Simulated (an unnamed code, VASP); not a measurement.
## One calculation of HBr, two programs

The input INCAR:

```
  ALGO = Normal
  EDIFF = 1E-6
  ENCUT = 520
  GGA = PS
  ISIF = 2
  ISMEAR = -1
  LASPH = True
  LCHARG = False
  LREAL = False
  LWAVE = False
  NBANDS = 11
  NELM = 60
  PREC = Accurate
  SIGMA = 0.02
```

File KPOINTS:

```
k-points
0
Gamma
  7 7 7
```

Contents of POSCAR:

```
HBr
1.0
    0.0000000000      2.8200000000      3.0315000000
    2.7775000000      0.0000000000      3.0315000000
    2.7775000000      2.8200000000      0.0000000000
H Br
1 1
Direct
    0.0000000000      0.0000000000      0.0000000000
    0.5000000000      0.5000000000      0.5000000000
```

Input for the unnamed code:

```yaml
crystal:
  lattice:
    - [0.0, 2.82, 3.0315]
    - [2.7775, 0.0, 3.0315]
    - [2.7775, 2.82, 0.0]
  atoms:
    - { symbol: H, position: [0.0, 0.0, 0.0] }
    - { symbol: Br, position: [0.5, 0.5, 0.5] }
kpoints:
  mp_grid: { grid: [7, 7, 7] }
  band_path:
    path:
      - [0.0, 0.0, 0.0]
      - [0.5, 0.0, 0.5]
      - [0.5, 0.2173402871, 0.7173402871]
      - [0.5, 0.7826597129, 0.2826597129]
      - [0.5, 0.5, 0.0]
      - [0.7913761462, 0.5, 0.2913761462]
      - [0.2086238538, 0.5, 0.7086238538]
      - [0.0, 0.5, 0.5]
      - [0.241090941, 0.741090941, 0.5]
    npoints: 5
scf:
  occupations: { method: fermi_dirac, width: 0.02 }
hamiltonian:
  xc: pbesol
  pseudopotentials: { kind: all_electron, lapw: { basis_error: 0.00025 } }
output:
  forces: true
  stress: true
  eigenvalues: true
```

Alike in both runs: task single point; functional PBEsol; k mesh 7 × 7 × 7; occupations fermi-dirac, width 0.02 eV; no spin polarisation.

```csv
,VASP,unnamed code
version,VASP 6.6.1,unnamed code
potentials or method,"VASP PAW PBE potentials, release 64 (H, Br)","all-electron LAPW, scalar-relativistic"
plane-wave cutoff (eV),520,see its input
```

|  | VASP | unnamed code | unnamed code less VASP |
| --- | --- | --- | --- |
| pressure (GPa) | -8.5 | -8.5 | +0.02 |
| largest component of the traceless stress (GPa) | 3.14 | 3.14 | +0.002 |

The unnamed code ran all-electron here, so the differences hold the error of VASP's frozen core and of both bases.

Caveats: the PAW data sets were made with another functional, which shifts forces and pressure a little (VASP).

Cost of the runs:

- unnamed code: 6.8 s of wall time on 1 thread (processor not recorded), started by `dft run input.yaml --threads 1 --pin off --max-ram 2048MiB --backend cpu --events-out ev --progress --plain --runs-dir out`.

Each time is that of a single run on a host shared with other jobs, which can slow it. A time includes anything else that the run computed. The unnamed code was a development build.
